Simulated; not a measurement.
# AlAs with Zr replacing Al: Gradients around a point defect

Defect: Zr replacing Al, cell charge +1, 54 atoms; a supercell of AlAs (zinc blende type, F-43m) built from an entry of the Crystallography Open Database (COD), with the ions relaxed around the defect (PBE).

```cif
data_ZrAl26As27
_symmetry_space_group_name_H-M 'F-43m'
_symmetry_Int_Tables_number 216
_cell_length_a 16.9824
_cell_length_b 16.9824
_cell_length_c 16.9824
_cell_angle_alpha 90.000
_cell_angle_beta 90.000
_cell_angle_gamma 90.000
loop_
_atom_site_label
_atom_site_type_symbol
_atom_site_symmetry_multiplicity
_atom_site_Wyckoff_symbol
_atom_site_fract_x
_atom_site_fract_y
_atom_site_fract_z
Zr Zr 4 a 0.0000 0.0000 0.0000
Al2 Al 48 h 0.1685 0.0016 0.1685
Al5 Al 16 e 0.3338 0.8338 0.1662
Al9 Al 16 e 0.6668 0.6668 0.3332
Al15 Al 24 f 0.5000 0.6662 0.5000
As28 As 16 e 0.0877 0.9123 0.0877
As29 As 24 g 0.2500 0.9160 0.2500
As33 As 48 h 0.5832 0.7495 0.4168
As41 As 16 e 0.4168 0.5832 0.4168
As54 As 4 c 0.7500 0.2500 0.7500
```

One atom of each set is listed; the run and its k-mesh use a cell of 54 atoms with edges of 12.01, 12.01, 12.01 Å.

Method: Kohn–Sham DFT, PBE, plane waves and PAW, scalar-relativistic, 420 eV cutoff, Γ-centred 2×2×2 k-points, Fermi–Dirac smearing 0.01 eV, cell charge +1.

Conventions: |V_zz| ≥ |V_yy| ≥ |V_xx|, η = (V_xx − V_yy)/V_zz, C_Q = eQV_zz/h.

Moments used: Q(91Zr) = -176.0 mb; Q(75As) = 311.0 mb; Q(27Al) = 146.6 mb.

Problem. What gradients do the nuclei at and around the defect feel?

Solution. The run is not spin-polarised.

| site | atoms alike | distance (Å) | to the next image (Å) | V_zz (10²¹ V/m²) | η | C_Q (MHz) |
| --- | --- | --- | --- | --- | --- | --- |
| Zr | 1 | 0.00 | 12.01 | 0.00 | – | 0 |
| As28 | 4 | 2.58 | 10.01 | -8.08 | 0.00 | -60.7 |
| Al2 | 12 | 4.05 | 7.96 | 0.96 | 0.17 | 3.40 |
| As33 | 12 | 4.70 | 8.37 | 0.54 | 0.64 | 4.09 |
| Al15 | 6 | 5.67 | 8.95 | -0.11 | 0.77 | -0.400 |
| As29 | 6 | 6.17 | 6.17 | -0.62 | 0.86 | -4.70 |
| Al5 | 4 | 6.93 | 6.93 | -0.20 | 0.00 | -0.692 |
| As41 | 4 | 7.35 | 7.35 | 0.034 | 0.00 | 0.256 |

The nearest sites are listed, then the nearest (where missing) and the farthest of each element: 8 of 10 sites, with |V_zz| up to 0.092 on the others.

In the pure host every site is cubic and has no gradient, so all of these come from the defect and its images; values under about 0.05 can also be noise of the relaxation.

The impurity has 4 As at 2.58 Å.

The defect repeats with the cell of 54 atoms, so it feels its images. As29, Al5 and As41 lie about as near to a second image as to the first, so V_zz and η there (zeros too) aren't those beside a lone defect. The relaxation keeps the site symmetry -43m of the start, so the impurity can't leave its site; a start off the site could end lower. A uniform background compensates the cell's charge. Without spin–orbit coupling (the program notes it for Zr) the gradients can shift by some per cent, and by up to a factor of two, as the program warns. Where η is near 1 the sign of V_zz means little.

A run of the calculation behind this (54 atoms in its input) took 2.1 min (wall time) on 4 threads of Arm Neoverse V1, with a peak memory of 5.5 GiB. Launch command: `dft run input.yaml --threads 4 --pin off --max-ram 8192MiB --backend cpu --events-out ev --progress --plain --runs-dir out`. The machine was shared, and the program was a development build.
